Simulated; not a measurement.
**Band structure of ThPb$_{3}$**

```
Th Pb
1.0
     4.85500    0.00000    0.00000
     0.00000    4.85500    0.00000
     0.00000    0.00000    4.85500
Th Pb
1 3
Direct
  0.00000 0.00000 0.00000
  0.00000 0.50000 0.50000
  0.50000 0.00000 0.50000
  0.50000 0.50000 0.00000
```

Atom numbers follow the list: Th1, Pb2, Pb3, Pb4.

The conventional cell has a = 4.855 Å, b = 4.855 Å, c = 4.855 Å, α = 90.00°, β = 90.00°, γ = 90.00°. Th (atom 1) is surrounded by 12 Pb at 3.43 Å. Pb (atom 2) has 4 Th at 3.43 Å and 8 Pb at 3.43 Å as nearest neighbours.

The cell is COD entry 2310897, as deposited and not checked against the literature; nothing was relaxed.

Spin–orbit coupling is left out, though it moves levels of the heavy atoms by tenths of an eV or more.

Computed with DFT, PBE, all-electron LAPW, scalar-relativistic.

The runs use a Γ-centred 9×9×9 k mesh, Fermi–Dirac smearing of 0.08 eV, basis error target 1 meV/atom, no spin polarisation.

Points in fractions of the reciprocal vectors of this cell: Γ (0, 0, 0), X (0, 0.5, 0), M (0.5, 0.5, 0), R (0.5, 0.5, 0.5). The path joins them by straight lines in the order Γ–X–M–Γ–R–X–R–M; legs that retrace an earlier one aren't tabulated. Energies are in eV from the Fermi level.

Problem. Metal or insulator at this level of theory?

Solution. No gap opens: metallic or semimetallic.

Problem. Tabulate bands 63 to 70, counted from the lowest band of the run, along the path.

Solution. 
```
k (1/Å)  point  band 63  band 64  band 65  band 66  band 67  band 68  band 69  band 70
   0.00      Γ    -6.94    -2.58    -2.58    -2.58     0.21     0.21     0.21     1.27
   0.16           -6.90    -2.59    -2.59    -2.42    -0.43    -0.02    -0.02     1.34
   0.32           -6.79    -2.64    -2.64    -1.96    -1.33    -0.28    -0.28     1.37
   0.49           -6.67    -2.72    -2.72    -1.99    -1.26    -0.31    -0.31     1.06
   0.65      X    -6.61    -2.77    -2.77    -2.23    -0.74    -0.27    -0.27     0.56
   0.81           -6.89    -2.67    -2.47    -2.47    -1.33    -0.63     0.50     0.57
   0.97           -7.49    -3.38    -2.38    -1.85    -1.19    -1.10     0.44     0.88
   1.13           -8.09    -4.24    -1.98    -1.60    -1.32    -0.45     0.15     0.25
   1.29      M    -8.41    -4.59    -1.74    -1.74    -1.11    -0.08     0.01     0.01
   1.52           -8.15    -3.95    -2.08    -1.70    -1.55    -0.12     0.03     0.52
   1.75           -7.53    -3.02    -2.45    -2.26    -1.02    -0.31    -0.15     1.23
   1.98           -7.05    -2.92    -2.58    -1.84    -0.93    -0.27    -0.03     1.39
   2.21      Γ    -6.94    -2.58    -2.58    -2.58     0.21     0.21     0.21     1.27
   2.49           -7.26    -3.39    -1.84    -1.84    -0.98    -0.98     0.41     1.37
   2.77           -7.86    -4.14    -2.14    -2.14    -0.77    -0.15    -0.15     0.86
   3.05           -8.34    -4.04    -2.95    -2.61    -2.61     1.09     1.09     1.21
   3.33      R    -8.53    -4.63    -2.71    -2.71    -2.71     1.33     1.33     1.33
   3.56           -8.36    -4.04    -3.19    -2.71    -2.48     1.10     1.23     1.25
   3.79           -7.85    -3.29    -3.27    -2.64    -1.40    -0.12     0.84     0.86
   4.02           -7.10    -2.91    -2.41    -2.18    -1.88     0.13     0.25     0.36
   4.25      X    -6.61    -2.77    -2.77    -2.23    -0.74    -0.27    -0.27     0.56
   5.16      R    -8.53    -4.63    -2.71    -2.71    -2.71     1.33     1.33     1.33
   5.32           -8.51    -4.29    -3.10    -2.62    -2.62     1.23     1.23     1.35
   5.48           -8.47    -3.82    -3.40    -2.35    -2.35     0.87     0.87     1.41
   5.65           -8.43    -4.38    -2.17    -1.97    -1.97     0.32     0.32     1.00
   5.81      M    -8.41    -4.59    -1.74    -1.74    -1.11    -0.08     0.01     0.01
```

Timing: the run behind this (4 atoms in its input) needed 1.8 min on one thread (processor not recorded). The program was a development build.
